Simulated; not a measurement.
# LiNbO$_{3}$: ab initio molecular dynamics

Level of theory: DFT PBEsol, scalar-relativistic, plane waves, PAW. Settings: plane waves to 420 eV, k-mesh 2×2×2 (shifted by 0.5, 0.5, 0.5 steps), Fermi–Dirac smearing 0.095 eV. The mesh is coarse. No spin polarisation.

20 atoms, starting at 1.03 times the perfect crystal's volume (space group R3c); Langevin thermostat at 1100 K (friction 0.02 fs⁻¹), fixed cell; 300 steps of 1.5 fs. The run is short and not equilibrated.

First frame:

```
CELL_PARAMETERS angstrom
5.18540 0.00000 0.00000
0.00000 2.99379 -4.65407
0.00000 5.98758 4.65407
ATOMIC_POSITIONS crystal
Li 0.94661 0.48166 0.27220
Li 0.43813 0.03628 0.70969
Li 0.94140 0.42468 0.76585
Li 0.44862 0.00354 0.22062
Nb 0.96117 0.01328 0.98494
Nb 0.43999 0.50863 0.49586
Nb 0.94480 0.98882 0.46698
Nb 0.47468 0.51551 0.99588
O 0.78841 0.96600 0.23689
O 0.31884 0.47021 0.73772
O 0.24224 0.18340 0.41788
O 0.73884 0.69524 0.91978
O 0.73726 0.28629 0.52726
O 0.26939 0.81671 0.03759
O 0.61593 0.79340 0.57524
O 0.12935 0.30708 0.07054
O 0.06080 0.00929 0.73061
O 0.57321 0.50113 0.24957
O 0.12151 0.66010 0.43800
O 0.65680 0.19178 0.91685
```

| Property | Result |
| --- | --- |
| Mean temperature over the second half | 1122 K |
| Mean pressure over the second half (kinetic part included) | 2.4 GPa |
| Mean potential energy above the perfect crystal (relaxed, at volume ratio 1; besides heat the difference comes from the volume, 3 % larger, and the crystal's own forces of up to 0.11 eV/Å; its own run had another smearing, without effect beside its gap) | 137 meV/atom |
| Mean-square drift of Li from first to last step (mean shift of all atoms removed) | 0.32 Å² |
| Mean-square drift of Nb from first to last step (mean shift of all atoms removed) | 0.03 Å² |
| Mean-square drift of O from first to last step (mean shift of all atoms removed) | 0.06 Å² |

Pair distribution functions g(r), second half of the run, up to half the cell's height:

| r (Å) | Li-Nb | Li-O | Nb-O | O-O |
| --- | --- | --- | --- | --- |
| 1.55 | 0.0 | 0.0 | 0.0 | 0.0 |
| 1.65 | 0.0 | 0.4 | 0.0 | 0.0 |
| 1.75 | 0.0 | 1.3 | 0.8 | 0.0 |
| 1.85 | 0.0 | 2.0 | 5.9 | 0.0 |
| 1.95 | 0.0 | 2.4 | 5.7 | 0.0 |
| 2.05 | 0.0 | 2.0 | 4.5 | 0.0 |
| 2.15 | 0.0 | 2.6 | 3.2 | 0.0 |
| 2.25 | 0.0 | 1.8 | 1.2 | 0.0 |
| 2.35 | 0.0 | 1.7 | 0.1 | 0.0 |
| 2.45 | 0.1 | 1.0 | 0.1 | 0.2 |

Along the run (potential energy from its first value; pressure with the kinetic part):

```
t (fs) T (K)  ΔE_pot (meV/atom) P (GPa)
   0.0   1045                0.0     -3.3
  18.0    961               24.7     -0.1
  36.0    771               47.8      2.4
  54.0    731               27.2      1.7
  72.0    932               14.9      0.7
  90.0    813               41.8      1.6
 108.0   1066               45.4      3.4
 126.0    976               70.0      2.2
 144.0    788               55.6     -0.7
 162.0   1024               22.8      1.7
 180.0    927               58.3      0.7
 198.0   1478               10.7      1.4
 216.0   1012               54.0      6.4
 234.0   1084               32.8      2.4
 252.0   1038               45.6      5.0
 270.0    923               52.7     -0.6
 288.0    958               58.4      5.0
 306.0    871               77.3      3.6
 324.0   1382               32.9      2.2
 342.0   1055               73.7      5.0
 360.0    791              111.4      2.8
 378.0   1474               25.5     -0.8
 396.0   1158               59.8     -1.7
 414.0    987              117.3      7.4
 432.0   1054               99.5     -0.9
 450.0   1406               71.8      1.7
```

Cost: 1 run of about 62 core-minutes (earlier runs that led there not counted), on Intel Xeon Processor @ 2.50GHz (Skylake/Cascade Lake) (shared hosts).